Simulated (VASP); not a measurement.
# SrN2 (I4/mmm) in VASP: single point with PBE

Aim: the single point of SrN2 with PBE.

Program: VASP 6.6.1. These are calculated values, not measurements. Logs are shortened: lines on timing, memory, paths and dates and some standing lists are left out, and cuts for length are marked.

### 1 The structure

It takes space group I4/mmm (No. 139, tetragonal). Conventional cell: a = 3.844 Å, b = 3.844 Å, c = 6.289 Å, α = 90.00°, β = 90.00°, γ = 90.00°. Around Sr (site symmetry 4/mmm) lie 10 N at 2.52 to 2.79 Å. Around N (site symmetry 4mm) lie 1 N at 1.25 Å.

### 2 Single point, PBE

Input file INCAR:

```
PREC = Accurate
ENCUT = 520
EDIFF = 1E-6
ISMEAR = 0
SIGMA = 0.1
LREAL = F
LASPH = T
NELM = 100
ALGO = Fast
ISIF = 2
LWAVE = F
LCHARG = F
GGA = PE
NBANDS = 17
```

Input file KPOINTS:

```
Automatic mesh
0
Gamma
  16 16 16
```

Input file POSCAR:

```
SrN2
1.0
   -1.9220001916      1.9220001916      3.1445724821
    1.9220001916     -1.9220001916      3.1445724821
    1.9220001916      1.9220001916     -3.1445724821
Sr N
1 2
Direct
    0.0000000000      0.0000000000      0.0000000000
    0.4006304862      0.4006304862      0.0000000000
    0.5993695138      0.5993695138      0.0000000000
```

Potentials or basis: VASP PAW PBE potentials, release 64 (Sr_sv, N).

On the command line:

```bash
cat potpaw_PBE.64/Sr_sv/POTCAR potpaw_PBE.64/N/POTCAR > POTCAR
mpirun -np 1 vasp_std > vasp.out
```

OUTCAR:

```text
PREC = Accurate
   ENCUT = 520
   EDIFF = 1E-6
   ISMEAR = 0
   LREAL = F
   LASPH = T
   NELM = 100
   ISIF = 2
   GGA = PE

 ion  position               nearest neighbor table
   1  0.000  0.000  0.000-   2 2.52   3 2.52   3 2.79   2 2.79   3 2.79   3 2.79   3 2.79   2 2.79
                             2 2.79   2 2.79
   2  0.401  0.401  0.000-   3 1.25   1 2.52   1 2.79   1 2.79   1 2.79   1 2.79
   3  0.599  0.599  0.000-   2 1.25   1 2.52   1 2.79   1 2.79   1 2.79   1 2.79

  LATTYP: Found a body centered tetragonal cell.
 ALAT       =     3.8440003832
 C/A-ratio  =     1.6360937402

  Lattice vectors:

 A1 = (  -1.9220001916,   1.9220001916,   3.1445724821)
 A2 = (   1.9220001916,  -1.9220001916,   3.1445724821)
 A3 = (   1.9220001916,   1.9220001916,  -3.1445724821)

Analysis of symmetry for initial positions (statically):
=====================================================================
 Subroutine PRICEL returns:
 Original cell was already a primitive cell.

 Routine SETGRP: Setting up the symmetry group for a
 body centered tetragonal supercell.

 Subroutine GETGRP returns: Found 16 space group operations
 (whereof 16 operations were pure point group operations)
 out of a pool of 16 trial point group operations.

The static configuration has the point symmetry D_4h.

Analysis of symmetry for dynamics (positions and initial velocities):
=====================================================================
 Subroutine PRICEL returns:
 Original cell was already a primitive cell.

 Routine SETGRP: Setting up the symmetry group for a
 body centered tetragonal supercell.

 Subroutine GETGRP returns: Found 16 space group operations
 (whereof 16 operations were pure point group operations)
 out of a pool of 16 trial point group operations.

The dynamic configuration has the point symmetry D_4h.

 Subroutine INISYM returns: Found 16 space group operations
 (whereof 16 operations are pure point group operations),
 and found     1 'primitive' translations

----------------------------------------------------------------------------------------

                                     Primitive cell

  volume of cell :      46.4653

  direct lattice vectors                    reciprocal lattice vectors
    -1.922000192  1.922000192  3.144572482     0.000000000  0.260145656  0.159004126
     1.922000192 -1.922000192  3.144572482     0.260145656  0.000000000  0.159004126
     1.922000192  1.922000192 -3.144572482     0.260145656  0.260145656  0.000000000

  length of vectors
     4.156501602  4.156501602  4.156501602     0.304890266  0.304890266  0.367901514

  position of ions in fractional coordinates (direct lattice)
     0.000000000  0.000000000  0.000000000
     0.400630486  0.400630486  0.000000000
     0.599369514  0.599369514  0.000000000

  ion indices of the primitive-cell ions
   primitive index   ion index
                 1           1
                 2           2
                 3           3

----------------------------------------------------------------------------------------

 KPOINTS: Automatic mesh

Automatic generation of k-mesh.
 Grid dimensions read from file:
 generate k-points for:   16   16   16

 Generating k-lattice:

  Cartesian coordinates                     Fractional coordinates (reciprocal lattice)
     0.000000000  0.016259103  0.009937758     0.062500000  0.000000000  0.000000000
     0.016259103  0.000000000  0.009937758     0.000000000  0.062500000  0.000000000
     0.016259103  0.016259103  0.000000000     0.000000000  0.000000000  0.062500000

  Length of vectors
     0.019055642  0.019055642  0.022993845

  Shift w.r.t. Gamma in fractional coordinates (k-lattice)
     0.000000000  0.000000000  0.000000000

 Subroutine IBZKPT returns following result:
 ===========================================

 Found    349 irreducible k-points:

 Following reciprocal coordinates:
            Coordinates               Weight
  0.000000  0.000000  0.000000      1.000000
  0.062500  0.000000  0.000000      8.000000
  0.125000  0.000000  0.000000      8.000000
  0.187500  0.000000  0.000000      8.000000
  0.250000  0.000000  0.000000      8.000000
  0.312500  0.000000 -0.000000      8.000000
[... 16 lines left out ...]
 -0.125000  0.062500  0.000000     16.000000
 -0.062500  0.062500  0.000000      4.000000
 [... further k-points ...]
   k-points           NKPTS =    349   k-points in BZ     NKDIM =    349   number of bands    NBANDS=     17
   number of dos      NEDOS =    301   number of ions     NIONS =      3
   total plane-waves  NPLWV =  32768
   dimension x,y,z NGX =    32 NGY =   32 NGZ =   32
   dimension x,y,z NGXF=    64 NGYF=   64 NGZF=   64
   ions per type =               1   2
   NGX,Y,Z   is equivalent  to a cutoff of  12.80, 12.80, 12.80 a.u.
   NGXF,Y,Z  is equivalent  to a cutoff of  25.60, 25.60, 25.60 a.u.
 SYSTEM =  unknown system
   PREC   = accura    normal or accurate (medium, high low for compatibility)
   ISTART =      0    job   : 0-new  1-cont  2-samecut
   ICHARG =      2    charge: 1-file 2-atom 10-const
   ISPIN  =      1    spin polarized calculation?
   LNONCOLLINEAR =      F non collinear calculations
   LSORBIT =      F    spin-orbit coupling
   LASPH  =      T    aspherical Exc in radial PAW
   ENCUT  =  520.0 eV  38.22 Ry    6.18 a.u.   7.73  7.73  7.73*2*pi/ulx,y,z
   NELM   =    100;   NELMIN=  2; NELMDL= -5     # of ELM steps
   EDIFF  = 0.1E-05   stopping-criterion for ELM
   LREAL  =      F    real-space projection
[... 7 lines left out ...]
   TEBEG  =    0.0;   TEEND  =   0.0 temperature during run
   PSTRESS=    0.0 pullay stress
   NELECT =      20.0000    total number of electrons
   NUPDOWN=      -1.0000    fix difference up-down
   EMIN   =  10.00;   EMAX   =-10.00  energy-range for DOS
   EFERMI =   0.00;   METHOD = LEGACY
   ISMEAR =     0;   SIGMA  =   0.10  broadening in eV -4-tet -1-fermi 0-gaus
   EFERMI_NEDOS =   21; number of points for ismear=-14 and -15
   IALGO  =     68    algorithm
   IMIX   =      4    mixing-type and parameters
     AMIX     =   0.40;   BMIX     =  1.00
     AMIX_MAG =   1.60;   BMIX_MAG =  1.00
  volume/ion in A,a.u.               =      15.49       104.52
  Fermi-wavevector in a.u.,A,eV,Ry     =   1.236067  2.335828 20.787819  1.527862
  Thomas-Fermi vector in A             =   2.370691
   LORBIT       =      0    0 simple, 1 ext, 2 COOP (PROOUT), +10 PAW based schemes
   GGA     = PE    functional components
   LHFCALC =     F    Hartree Fock is set to
   AEXX    =    0.0000 exact exchange contribution
   IVDW    =     0    specifies the selected vdW correction
   LEPSILON=     F    determine dielectric tensor
   LRPA    =     F    only Hartree local field effects (RPA)
 non-spin polarized calculation
 RMM-DIIS sequential band-by-band and
 Gauss-broadening in eV      SIGMA  =   0.10
  energy-cutoff  :      520.00
  volume of cell :       46.47
 maximum number of plane-waves:      1276
   NGX = 15   NGY = 15   NGZ = 15

 number of electron      20.0000001 magnetization

 Free energy of the ion-electron system (eV)
  ---------------------------------------------------
  ext. energy  EPLUGINS =         0.00000000
  ---------------------------------------------------
  free energy    TOTEN  =       -19.79214533 eV

  energy without entropy =      -19.78426673  energy(sigma->0) =      -19.78820603

 E-fermi :   4.4483     XC(G=0):  -9.8855

 val. band max:        4.4430567324   @ k =  -0.1875   0.2500   0.1250
 cond. band min:       4.4485522148   @ k =   0.3125   0.3125  -0.0000
 fundamental gap:      0.0054954824
 Fermi energy:         4.4483491674

 k-point     1 :       0.0000    0.0000    0.0000
  band No.  band energies     occupation
      1     -31.0066      2.00000
      2     -17.4153      2.00000
      3     -12.9979      2.00000
      4     -12.9979      2.00000
      5     -12.8377      2.00000
      6      -5.5896      2.00000
[... 9 lines left out ...]
     16      11.4647      0.00000
     17      11.4647      0.00000

 k-point     2 :       0.0625    0.0000    0.0000
  band No.  band energies     occupation
      1     -31.0048      2.00000
      2     -17.4231      2.00000
      3     -12.9970      2.00000
      4     -12.9952      2.00000
      5     -12.8423      2.00000
      6      -5.6343      2.00000
[... 9 lines left out ...]
     16      11.3572      0.00000
     17      11.4182      0.00000

 k-point     3 :       0.1250    0.0000    0.0000
  band No.  band energies     occupation
      1     -30.9997      2.00000
      2     -17.4452      2.00000
      3     -12.9944      2.00000
      4     -12.9877      2.00000
      5     -12.8553      2.00000
      6      -5.7516      2.00000
[... 9 lines left out ...]
     16      11.2697      0.00000
     17      11.2804      0.00000

 k-point     4 :       0.1875    0.0000    0.0000
  band No.  band energies     occupation
      1     -30.9920      2.00000
      2     -17.4782      2.00000
      3     -12.9905      2.00000
      4     -12.9764      2.00000
      5     -12.8747      2.00000
      6      -5.9067      2.00000
[... 9 lines left out ...]
     16      11.0592      0.00000
     17      11.1621      0.00000

 k-point     5 :       0.2500    0.0000    0.0000
  band No.  band energies     occupation
      1     -30.9829      2.00000
      2     -17.5169      2.00000
      3     -12.9858      2.00000
      4     -12.9631      2.00000
      5     -12.8974      2.00000
      6      -6.0674      2.00000
[... 9 lines left out ...]
     16      10.7855      0.00000
     17      11.0451      0.00000

 k-point     6 :       0.3125    0.0000   -0.0000
  band No.  band energies     occupation
      1     -30.9737      2.00000
      2     -17.5552      2.00000
      3     -12.9810      2.00000
      4     -12.9499      2.00000
      5     -12.9200      2.00000
      6      -6.2110      2.00000
[... 9 lines left out ...]
     16      10.7939      0.00000
     17      10.9306      0.00000

 k-point     7 :       0.3750    0.0000    0.0000
  band No.  band energies     occupation
      1     -30.9659      2.00000
      2     -17.5876      2.00000
      3     -12.9769      2.00000
      4     -12.9407      2.00000
      5     -12.9371      2.00000
      6      -6.3227      2.00000
[... 9 lines left out ...]
     16      10.8333      0.00000
     17      11.2075      0.00000

 k-point     8 :       0.4375   -0.0000    0.0000
  band No.  band energies     occupation
      1     -30.9607      2.00000
      2     -17.6091      2.00000
      3     -12.9741      2.00000
      4     -12.9521      2.00000
      5     -12.9310      2.00000
      6      -6.3931      2.00000
[... 9 lines left out ...]
     16      10.7768      0.00000
     17      11.5352      0.00000
[... 203 lines left out ...]
      1     -30.9664      2.00000
      2     -17.5793      2.00000
      3     -13.0001      2.00000
      4     -12.9401      2.00000
      5     -12.9346      2.00000
      6      -6.2232      2.00000
[... 9 lines left out ...]
     16      10.9650      0.00000
     17      11.2271      0.00000

 k-point    20 :      -0.3125    0.0625    0.0000
  band No.  band energies     occupation
      1     -30.9744      2.00000
      2     -17.5487      2.00000
      3     -13.0102      2.00000
      4     -12.9317      2.00000
      5     -12.9196      2.00000
      6      -6.0858      2.00000
[... 9 lines left out ...]
     16      10.8346      0.00000
     17      11.0872      0.00000

 k-point    21 :      -0.2500    0.0625    0.0000
  band No.  band energies     occupation
      1     -30.9835      2.00000
      2     -17.5132      2.00000
      3     -13.0176      2.00000
      4     -12.9344      2.00000
      5     -12.8968      2.00000
      6      -5.9293      2.00000
[... 9 lines left out ...]
     16      10.8896      0.00000
     17      11.2000      0.00000

 k-point    22 :      -0.1875    0.0625    0.0000
  band No.  band energies     occupation
      1     -30.9923      2.00000
      2     -17.4779      2.00000
      3     -13.0201      2.00000
      4     -12.9437      2.00000
      5     -12.8746      2.00000
      6      -5.7751      2.00000
[... 9 lines left out ...]
     16      11.0988      0.00000
     17      11.2990      0.00000

 k-point    23 :      -0.1250    0.0625    0.0000
  band No.  band energies     occupation
      1     -30.9994      2.00000
      2     -17.4483      2.00000
      3     -13.0172      2.00000
      4     -12.9586      2.00000
      5     -12.8564      2.00000
      6      -5.6540      2.00000
[... 9 lines left out ...]
     16      11.2392      0.00000
     17      11.3675      0.00000

 k-point    24 :      -0.0625    0.0625    0.0000
  band No.  band energies     occupation
      1     -31.0038      2.00000
      2     -17.4291      2.00000
      3     -13.0088      2.00000
      4     -12.9769      2.00000
      5     -12.8451      2.00000
      6      -5.6007      2.00000
[... 9 lines left out ...]
     16      11.3147      0.00000
     17      11.3838      0.00000

 [... further k-points ...]

------------------------ aborting loop because EDIFF is reached ----------------------------------------

  FORCE on cell =-STRESS in cart. coord.  units (eV):
  Direction    XX          YY          ZZ          XY          YZ          ZX
  --------------------------------------------------------------------------------------
  -------------------------------------------------------------------------------------
  Total        0.0920567      0.0920567      0.4002617      0.0000000      0.0000000      0.0000000
  in kB        3.1742222      3.1742222     13.8014947      0.0000000      0.0000000      0.0000000
  external PRESSURE =       6.7166464 kB  Pullay stress =       0.0000000 kB

 VOLUME and BASIS-vectors are now :
 -----------------------------------------------------------------------------
  energy-cutoff  :      520.00
  volume of cell :       46.47
      direct lattice vectors                 reciprocal lattice vectors
    -1.922000192  1.922000192  3.144572482     0.000000000  0.260145656  0.159004126
     1.922000192 -1.922000192  3.144572482     0.260145656  0.000000000  0.159004126
     1.922000192  1.922000192 -3.144572482     0.260145656  0.260145656  0.000000000

 POSITION                                       TOTAL-FORCE (eV/Angst)
 -----------------------------------------------------------------------------------
      0.00000      0.00000      0.00000        -0.000000     -0.000000     -0.000000
      0.00000      0.00000      2.51962        -0.000000     -0.000000     -0.214011
      0.00000      0.00000      3.76952         0.000000      0.000000      0.214011
 -----------------------------------------------------------------------------------
    total drift:                               -0.000000     -0.000000      0.000000

  FREE ENERGIE OF THE ION-ELECTRON SYSTEM (eV)
  ---------------------------------------------------
  free  energy   TOTEN  =       -19.7921453276 eV

  energy  without entropy=      -19.7842667312  energy(sigma->0) =      -19.78820603
```

It took 6.8 min on 1 thread of Intel Xeon Platinum 8259CL at 2.50GHz (Skylake/Cascade Lake), shared host; peak memory 0.39 GiB.

Results:

```
Free energy            : -19.7921 eV
Pressure               : 0.7 GPa
Largest force          : 0.214 eV/Å
Band gap on the k mesh : none (metal or under the smearing width)
```

Forces on the atoms (eV/Å):
```
Sr   0.000  0.000  0.000
N    0.000  0.000 -0.214
N    0.000  0.000  0.214
```

Caveat: the standard files for N, O and F lose accuracy on very short bonds.
